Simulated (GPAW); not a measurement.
## HgS: equation of state with PBEsol+D4

Crystal: HgS.

```
CELL_PARAMETERS angstrom
0.00000 2.79076 2.79076
2.79076 0.00000 2.79076
2.79076 2.79076 0.00000
ATOMIC_POSITIONS crystal
Hg 0.00000 0.00000 0.00000
S 0.50000 0.50000 0.50000
```

Measurements of this composition are mostly on another form, of space group No. 152.

* Program: GPAW 26.7.0
* Task: equation of state
* Functional: PBEsol
* Dispersion: D4
* Potentials or basis: PAW data sets generated in the run's folder for this functional
* Cutoff: 600 eV
* Basis: pw
* k mesh: 7 × 7 × 7
* Occupations: fermi-dirac, width 0.05 eV
* Spin: no spin polarisation

* Equilibrium volume: 20.04 Å³/atom (rough: see the caveat)
* Bulk modulus: 88 GPa (rough)

Energy against volume, from the lowest point:
```csv
volume (Å³/atom),energy (meV/atom)
20.431,0.00
20.866,6.66
21.301,17.33
21.736,31.52
22.170,48.81
22.605,68.76
23.040,91.04
```

Wall time 98 s on 1 thread of Arm Neoverse V1, with other jobs on the host, peak memory 0.25 GiB.

Caveat: the minimum lies near or beyond the end of the volumes run. The run has no spin-orbit coupling, so splittings on Hg are missing.
